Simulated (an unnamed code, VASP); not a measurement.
**One calculation of V2Si, two programs**

```
V Si
1.0
     2.90484    0.00000    0.00000
    -1.45242    2.51566    0.00000
     0.00000    0.00000    5.74546
V Si
2 1
Direct
  0.66667 0.33333 0.65926
  0.33333 0.66667 0.34074
  0.00000 0.00000 0.00000
```

Alike in both runs: functional PBE; k mesh 9 × 9 × 4; occupations gaussian, width 0.1 eV; no spin polarisation.

The unnamed code relaxed the structure, and its values are those at the end. VASP's run is a single point on that final structure, the one shown.

|  | VASP | unnamed code |
| --- | --- | --- |
| version | VASP 6.6.1 | unnamed code |
| potentials or method | VASP PAW PBE potentials, release 64 (V_sv, Si) | scalar-relativistic, plane waves, PAW |
| plane-wave cutoff (eV) | 520 | 420 |
| valence electrons in the cell | 30 | 30 |

VASP gave:

| Property | Result |
| --- | --- |
| gap on the k mesh at the Fermi level (eV) | none |
| pressure (GPa) | 0.1 |
| rms of the force components (eV/Å) | 0.009 |

Task: Which values does the unnamed code return?

Result: gap on the k mesh at the Fermi level (eV): none; pressure (GPa): 0.0; rms of the force components (eV/Å): 0.001.

A gap of «none» marks a metal or a gap that the smearing closes.
